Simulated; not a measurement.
**TaS2: stress in a strained cell**

TaS2 is deformed so: equal xx and yy strain of -1 %. What stress and forces result, by LAPW, PAW and all-electron datasets made for the crystal?

Program: an electronic-structure code. Level of theory: DFT LDA, scalar-relativistic. These are calculated values, not measurements.

## Step 1: Starting point

The structure is trigonal, space group R3m (No. 160). Conventional cell: a = 3.338 Å, b = 3.338 Å, c = 18.985 Å, α = 90.00°, β = 90.00°, γ = 120.00°. Ta (site symmetry 3m) is surrounded by 6 S at 2.47 Å. S (site symmetry 3m) is surrounded by 3 Ta at 2.47 Å.

Structure file:

```
CELL_PARAMETERS angstrom
1.66881 0.96349 6.32841
-1.66881 0.96349 6.32841
0.00000 -1.92698 6.32841
ATOMIC_POSITIONS crystal
Ta 0.16675 0.16675 0.16675
S 0.58181 0.58181 0.58181
S 0.41845 0.41845 0.41845
```

Atoms are numbered in the order of the input: Ta1, S2, S3.

## Step 2: The deformed structure

Space group R3m before, R3m after.

## Step 3: LAPW, all electrons

The input, input.yaml:

```yaml
crystal:
  lattice:
    - [1.6521248856, 0.9538547475, 6.328413583]
    - [-1.6521248856, 0.9538547475, 6.328413583]
    - [0.0, -1.9077094949, 6.328413583]
  atoms:
    - { symbol: Ta, position: [0.16674899, 0.16674899, 0.16674899] }
    - { symbol: S, position: [0.58180508, 0.58180508, 0.58180508] }
    - { symbol: S, position: [0.41844593, 0.41844593, 0.41844593] }
kpoints:
  mp_grid: { grid: [13, 13, 13] }
  band_path:
    path:
      - [0.0, 0.0, 0.0]
      - [-0.5, -0.5, -0.5]
      - [-0.5, -0.1818121635, -0.8181878365]
      - [-0.1818121635, 0.1818121635, -0.5]
      - [0.0, 0.0, -0.5]
      - [0.0, 0.0, 0.0]
      - [0.0, 0.3409060817, -0.3409060817]
      - [-0.3409060817, 0.0, -0.6590939183]
      - [-0.5, 0.0, -0.5]
    npoints: 5
scf:
  occupations: { method: fermi_dirac, width: 0.03 }
hamiltonian:
  xc: lda
  pseudopotentials: { kind: all_electron, lapw: { basis_error: 0.001 } }
output:
  forces: true
  stress: true
  eigenvalues: true
```

Command:

```console
> dft run input.yaml --threads 1 --pin off --max-ram 6144MiB --backend cpu --events-out ev --progress --plain --runs-dir out
```

Output (excerpt; [...] marks lines left out):

```text
LAPW: plane waves up to 8.471 Å⁻¹, error target 1.0e-3 eV per atom; small_component_spin mean_spin; S in spheres of 1.051 Å, 14 of its electrons in bands, Dirac shells []; Ta in spheres of 1.407 Å, 43 of its electrons in bands, Dirac shells []
[...]
Pseudopotentials: kind: all_electron
Pseudopotential: Ta, LAPW, valence charge 43, Koelling and Harmon's equation, gaussian nucleus
Pseudopotential: S, LAPW, valence charge 14, Koelling and Harmon's equation, gaussian nucleus
Functional definition: SPW92
[...]
Crystal: 3 atoms, lattice volume = 59.837 Å³
Basis set: ecut = 273.39221391447296 eV, 611 PW (Γ), FFT grids on a1−a3, a2−a3, a3, exchange–correlation at level 2
Bands: 43, of which v1, the nominal top of the filled ones, is band 36 counted from 1 (35 counted from 0)
Symmetry: 6 space group operations
Space group: R3m (ITA 160), of the structure as read, at distance tolerance 3.9e-5 Å
k-points: 231 of 2197 (time reversal used)
[...]
SCF iter   1: F=—  HF=-445984.012426 eV  |F-HF|=—  |Δ(HF+E_count)|=         —  Δρ=4.14e-2  dr2=1.29e0  ethr=1.82e-3  ⟨swp⟩=2.0  Hψ=64217  notcnv=0
[...]
the basis was enlarged: its passes take 7.9 MiB over the memory plan, 1 of 1 planned eigensolver slots
[...]
SCF iter   8: F=-445983.428020 eV  HF=-445983.428021 eV  |F-HF|=3.04e-8  |Δ(HF+E_count)|=   5.86e-7  Δρ=1.33e-5  dr2=7.49e-8  ethr=3.88e-9  ⟨swp⟩=2.5  Hψ=28235  notcnv=0
[...]
NSCF: frozen V_eff on 41 k-points
SCF converged after 8 iterations
Free energy (F): -445983.428020 eV
[...]
E sigma→0 (E₀):  -445983.424308 eV
Entropy (-TS):   -0.007426 eV (-2.475 meV/atom)
Fermi energy:    11.224682 eV
[...]
--- Forces (eV/Å), atoms counted from 1 ---
  atom   1  Ta     0.00000000    -0.00000000    -0.00403840
  atom   2  S     -0.00000000    -0.00000000    -0.10378704
  atom   3  S     -0.00000000     0.00000000     0.10781780
[...]
--- Stress (GPa, compression-positive) ---
       -3.131385       0.000000       0.000000
        0.000000      -3.131385       0.000000
        0.000000       0.000000      -2.690483
  P = ⅓ Tr σ = -2.9844 GPa (-29.844 kbar)
--- Band table (eV; the first three rows and the last of 231) ---
[...]
```

It took 7.6 min on 1 thread of Arm Neoverse N1, shared host; peak memory 1.1 GiB.

Read from it: pressure -2.98 GPa; no gap; largest force 0.108 eV/Å.

## Step 4: Frozen-core PAW

The input, input.yaml:

```yaml
crystal:
  lattice:
    - [1.6521248856, 0.9538547475, 6.328413583]
    - [-1.6521248856, 0.9538547475, 6.328413583]
    - [0.0, -1.9077094949, 6.328413583]
  atoms:
    - { symbol: Ta, position: [0.16674899, 0.16674899, 0.16674899] }
    - { symbol: S, position: [0.58180508, 0.58180508, 0.58180508] }
    - { symbol: S, position: [0.41844593, 0.41844593, 0.41844593] }
kpoints:
  mp_grid: { grid: [13, 13, 13] }
scf:
  occupations: { method: fermi_dirac, width: 0.03 }
hamiltonian:
  xc: lda
  pseudopotentials: { kind: paw }
output:
  forces: true
  stress: true
  eigenvalues: true
  efg: { contact_densities: true }
```

Command:

```console
> dft run input.yaml --threads 1 --pin off --max-ram 6144MiB --backend cpu --events-out ev --progress --plain --runs-dir out
```

Output (excerpt; [...] marks lines left out):

```text
[...]
Ta: output.efg is read without spin–orbit coupling, which moves field gradients at and beside such atoms by some per cent and up to a factor of two; PAW files take it under magnetization.noncollinear and magnetization.spin_orbit
[...]
Pseudopotentials: kind: paw
Pseudopotential: Ta, paw, valence charge 13, recommended cutoff 420 eV (normal)
Pseudopotential: S, paw, valence charge 6, recommended cutoff 420 eV (normal)
[... 1 set-up line as earlier in the session ...]
[...]
Crystal: 3 atoms, lattice volume = 59.837 Å³
Basis set: ecut = 420 eV, 1215 PW (Γ), FFT grids on a1−a3, a2−a3, a3
Bands: 17, of which v1, the nominal top of the filled ones, is band 13 counted from 1 (12 counted from 0)
[... 2 set-up lines as earlier in the session ...]
k-points: 231 of 2197 (time reversal used)
[...]
--- Stress (GPa, compression-positive) ---
       -3.148385       0.000000       0.000000
        0.000000      -3.148385       0.000000
        0.000000       0.000000      -2.681962
  P = ⅓ Tr σ = -2.9929 GPa (-29.929 kbar)
--- PAW observables at the nuclei: V_zz in 10²¹ V/m², potentials from the cell's mean, atoms counted from 1 ---
  atom   1  Ta V_zz =   -17.410492   η = 0.0000   by run symmetry: allowed
            electrostatic potential = -14487.706730 V   contact ρ = 8123662.466973 e/Å³
  atom   2  S  V_zz =    -3.929706   η = 0.0000   by run symmetry: allowed
            electrostatic potential = -1637.049864 V   contact ρ = 19605.982027 e/Å³
  atom   3  S  V_zz =    -3.985472   η = 0.0000   by run symmetry: allowed
            electrostatic potential = -1637.046092 V   contact ρ = 19605.971680 e/Å³
--- Band table (eV; the first three rows and the last of 231) ---
  k-point 0: bands = ["-58.9883", "-25.5330", "-25.3957", "-25.3957", "-5.3185", "-3.4522", "2.7461", "6.3849", "6.3849", "7.5433", "7.5433", "8.3412", "9.4470", "12.1171", "12.1171", "12.3433", "12.3433"]
[...]
```

Wall time 38 s (1 thread of Arm Neoverse N1, shared host); peak memory 0.55 GiB.

Read from it: pressure -2.99 GPa; no gap; largest force 0.106 eV/Å; Vzz Ta1 -17.41 (η = 0.00), S2 -3.93 (η = 0.00), S3 -3.99 (η = 0.00) (10²¹ V/m²).

## Step 5: Datasets made for this crystal

input.yaml: that of step 4 with these lines changed.

```diff
@@ -15,3 +15,3 @@
   xc: lda
-  pseudopotentials: { kind: paw }
+  pseudopotentials: { kind: all_electron, datasets: crystal }
 output:
```

Command:

```console
> dft run input.yaml --threads 1 --pin off --max-ram 6144MiB --backend cpu --events-out ev --progress --plain --runs-dir out
```

Output (excerpt; [...] marks lines left out):

```text
[...]
band count auto-derived: 26 (N_el = 39.0; filled up to band 20; 24 by the electrons, moments and atoms)
Ta: output.efg is read without spin–orbit coupling, which moves field gradients at and beside such atoms by some per cent and up to a factor of two; PAW files take it under magnetization.noncollinear and magnetization.spin_orbit
[...]
[... 1 set-up line as earlier in the session ...]
Pseudopotential: Ta, paw, valence charge 27, recommended cutoff 400 eV (normal), Koelling and Harmon's equation, gaussian nucleus
Pseudopotential: S, paw, valence charge 6, recommended cutoff 400 eV (normal), Koelling and Harmon's equation, gaussian nucleus
[... 1 set-up line as earlier in the session ...]
[...]
Crystal: 3 atoms, lattice volume = 59.837 Å³
Basis set: ecut = 400 eV, 1083 PW (Γ), FFT grids on a1−a3, a2−a3, a3
Bands: 26, of which v1, the nominal top of the filled ones, is band 20 counted from 1 (19 counted from 0)
[...]
  atom   2  S      0.00000000    -0.00000000    -0.10358446
  atom   3  S     -0.00000000     0.00000000     0.10775155
[...]
--- Stress (GPa, compression-positive) ---
       -3.136529       0.000000       0.000000
        0.000000      -3.136529       0.000000
       -0.000000       0.000000      -2.693891
  P = ⅓ Tr σ = -2.9890 GPa (-29.890 kbar)
--- PAW observables at the nuclei: V_zz in 10²¹ V/m², potentials from the cell's mean, atoms counted from 1 ---
  atom   1  Ta V_zz =   -16.878510   η = 0.0000   by run symmetry: allowed
            electrostatic potential = -14481.737996 V   contact ρ = 8119530.882852 e/Å³
  atom   2  S  V_zz =    -3.927447   η = 0.0000   by run symmetry: allowed
            electrostatic potential = -1633.769183 V   contact ρ = 19623.753660 e/Å³
  atom   3  S  V_zz =    -3.985598   η = 0.0000   by run symmetry: allowed
            electrostatic potential = -1633.765297 V   contact ρ = 19623.743093 e/Å³
--- Band table (eV; the first three rows and the last of 231) ---
[... band rows left out ...]
[...]
```

Wall time 4.3 min (1 thread of Arm Neoverse N1, shared host); peak memory 2 GiB.

In short: pressure -2.99 GPa; no gap; largest force 0.108 eV/Å; Vzz Ta1 -16.88 (η = 0.00), S2 -3.93 (η = 0.00), S3 -3.99 (η = 0.00) (10²¹ V/m²).

## Step 6: Side by side

Stress (GPa, compression positive):

| method | xx | yy | zz | yz | xz | xy |
| --- | --- | --- | --- | --- | --- | --- |
| LAPW | -3.13 | -3.13 | -2.69 | 0.00 | 0.00 | 0.00 |
| PAW | -3.15 | -3.15 | -2.68 | 0.00 | 0.00 | 0.00 |
| crystal datasets | -3.14 | -3.14 | -2.69 | 0.00 | 0.00 | 0.00 |

Forces (eV/Å):

| atom | LAPW x | LAPW y | LAPW z | PAW x | PAW y | PAW z | crystal datasets x | crystal datasets y | crystal datasets z |
| --- | --- | --- | --- | --- | --- | --- | --- | --- | --- |
| Ta1 | 0.000 | 0.000 | -0.004 | 0.000 | 0.000 | -0.004 | 0.000 | 0.000 | -0.004 |
| S2 | 0.000 | 0.000 | -0.104 | 0.000 | 0.000 | -0.102 | 0.000 | 0.000 | -0.104 |
| S3 | 0.000 | 0.000 | 0.108 | 0.000 | 0.000 | 0.106 | 0.000 | 0.000 | 0.108 |

```
          method  pressure (GPa)  largest force (eV/Å)  Vzz Ta1 (10²¹ V/m²)  Vzz S2 (10²¹ V/m²)  Vzz S3 (10²¹ V/m²)  SCF cycles, all passes
            LAPW           -2.98                 0.108                    –                   –                   –                       8
             PAW           -2.99                 0.106               -17.41               -3.93               -3.99                       7
crystal datasets           -2.99                 0.108               -16.88               -3.93               -3.99                       9
```

## Step 7: Summary of results

```
                                 quantity                                              value
                                 pressure  LAPW -2.98, PAW -2.99, crystal datasets -2.99 GPa
largest shear or deviatoric stress (LAPW)                                           0.29 GPa
```

In words: The largest part of the stress beyond the pressure is 0.29 GPa in size, in the zz component; the atoms are carried along and not relaxed. No run of the undeformed cell stands beside it, so the pressure holds what the given cell had before the change. PAW: stress within 0.02 GPa of LAPW, forces within 2 meV/Å. Crystal datasets: stress within 0.01 GPa of LAPW, forces within 1 meV/Å. Spin-orbit coupling is left out, though the cell holds Ta; in elements this heavy it can shift bands and gaps by tenths of an eV.
